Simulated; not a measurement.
LiHS with Cs replacing Li: gradients before and after relaxing the atoms

Start: a supercell of LiHS (space group Ama2) built from a COD entry, with all atoms left at the host's positions.

Space group C2 (No. 5); a = 11.2368, b = 11.0296, c = 8.3351 Å, β = 132.38°.

```
site  Wyckoff  site symmetry       x       y       z
  Cs       2b              2  0.0000  0.4992  0.5000
 Li2       4c              1  0.2500  0.7492  0.5000
 Li4       2b              2  0.5000  0.4992  0.5000
 Li5       4c              1  0.2500  0.4992  0.0000
 Li6       2a              2  0.5000  0.7492  0.0000
 Li7       2a              2  0.0000  0.7492  0.0000
  H9       4c              1  0.9124  0.4709  0.7500
 H10       4c              1  0.1624  0.7209  0.7500
 H11       4c              1  0.6624  0.7209  0.7500
 H12       4c              1  0.4124  0.4709  0.7500
 S17       4c              1  0.0059  0.3815  0.2500
 S18       4c              1  0.2559  0.6315  0.2500
 S19       4c              1  0.7559  0.6315  0.2500
 S20       4c              1  0.5059  0.3815  0.2500
```

One atom of each set is listed; the run and its k-mesh use a cell of 24 atoms with edges of 8.27, 8.34, 8.34 Å.

Method: Kohn–Sham DFT, PBE, plane waves and PAW, scalar-relativistic, 420 eV cutoff, Γ-centred 3×3×3 k-points, Fermi–Dirac smearing 0.01 eV.

The largest force at the start is 5.8 eV/Å. Relaxing the ions at fixed cell moves them by 1.237 Å at most (atom 19, S) and 0.615 Å rms. End positions:

Cs (0.0000, 0.6093, 0.5000)
Li2 (0.2885, 0.7515, 0.5415)
Li4 (0.5000, 0.4857, 0.5000)
Li5 (0.2624, 0.4776, 0.0453)
Li6 (0.5000, 0.7946, 0.0000)
Li7 (0.0000, 0.7291, 0.0000)
H9 (0.9051, 0.4919, 0.7106)
H10 (0.2325, 0.7073, 0.9342)
H11 (0.6531, 0.7060, 0.7091)
H12 (0.4120, 0.4507, 0.7503)
S17 (0.0044, 0.3938, 0.2455)
S18 (0.2620, 0.6176, 0.2895)
S19 (0.6582, 0.6411, 0.0499)
S20 (0.5184, 0.3591, 0.2697)

```csv
site,moved (Å),first shell before,first shell after,V_zz before (10²¹ V/m²),η before
Cs,1.215,4 S at 2.49–2.51 Å,6 S at 3.09–3.44 Å; also 2 Li at 3.40 Å,-9.77,0.17
Li6,0.501,4 S at 2.49–2.51 Å,4 S at 2.28–2.29 Å,-0.038,0.15
H9,0.363,1 S at 1.35 Å,1 S at 1.35 Å,2.23,0.02
H10,1.170,1 S at 1.35 Å,1 S at 1.36 Å,2.23,0.01
H11,0.326,1 S at 1.35 Å,1 S at 1.36 Å,2.24,0.02
H12,0.222,1 S at 1.35 Å,1 S at 1.35 Å,2.24,0.02
S17,0.139,1 H at 1.35 Å,"1 H at 1.35 Å, 3 Li at 2.29–2.43 Å",19.74,0.44
S18,0.325,1 H at 1.35 Å,1 H at 1.36 Å,17.45,0.12
S19,1.237,1 H at 1.35 Å,"1 H at 1.36 Å, 2 Li at 2.28–2.37 Å",19.27,0.39
S20,0.276,1 H at 1.35 Å,1 H at 1.35 Å,17.46,0.13
```

Q: What are V_zz and η after the relaxation?

A: 

| site | V_zz after | η after | change of V_zz |
| --- | --- | --- | --- |
| Cs | -16.23 | 0.76 | -6.46 |
| Li6 | 0.16 | 0.27 | +0.20 |
| H9 | 2.14 | 0.04 | -0.09 |
| H10 | 2.10 | 0.03 | -0.13 |
| H11 | 2.09 | 0.01 | -0.15 |
| H12 | 2.13 | 0.01 | -0.11 |
| S17 | 18.75 | 0.21 | -0.99 |
| S18 | 17.34 | 0.12 | -0.11 |
| S19 | 19.52 | 0.25 | +0.25 |
| S20 | 16.90 | 0.08 | -0.56 |

The largest change of V_zz along a kept axis is on Cs, from -9.77 to -16.23. In per cent, |V_zz| changes by +66 on Cs, -7 to -4 on H, -5 to +1 on S (all sites that start above 0.5). Where |V_zz| stays above 0.1 and the axes keep their order, η moves most on S17, from 0.44 to 0.21. On Cs V_xx and V_yy change places (or their axes turn by over 50°), so the two values of η hide a larger change. V_zz changes sign on Li6 (same axis). On Li2, Li4 (not in the table) the largest principal value lies along another axis in the second run, so the two V_zz can't be compared directly. The table leaves out 4 of the 14 sites, with |V_zz| up to 0.20; their tensors move by 0.20 at most along any direction. The statements above cover all sites. The host's own positions weren't relaxed first, so part of the change far from the defect can be the host's relaxation.

The defect repeats with the cell of 24 atoms, so it feels its images: sites between two images don't show the values beside a lone defect, and zeros or small values of η there can come from the images' arrangement. H, Li and S carry a gradient in the pure host already, so the values there aren't the defect's effect alone. Without spin–orbit coupling (the program notes it for Cs) the gradients can shift by some per cent, and by up to a factor of two, as the program warns. With these PAW files V_zz is typically within 2 to 3 % of all-electron values, but misses above 10 % occur on Li.
Before: The cell keeps the host's lattice, where the PBE pressure is 9 GPa. The neighbours have not yet relaxed around the defect (largest force 5.8 eV/Å), so the values at and beside it are those of a strained start, not of the defect in a real crystal.
After: The relaxation keeps the site symmetry 2 of the start, so the impurity can move only along its axis; a start off the site could end lower.

Run times: of two timed runs behind this (inputs of 24 atoms), the shorter took 22 s of wall time and the longer 2.7 min, on one thread of Intel Xeon 6975P-C (Granite Rapids). Launch command: `dft run input.yaml --threads 1 --pin off --max-ram 2560MiB --backend cpu --events-out ev --progress --plain --runs-dir out`. The machines were shared, and the program was a development build.
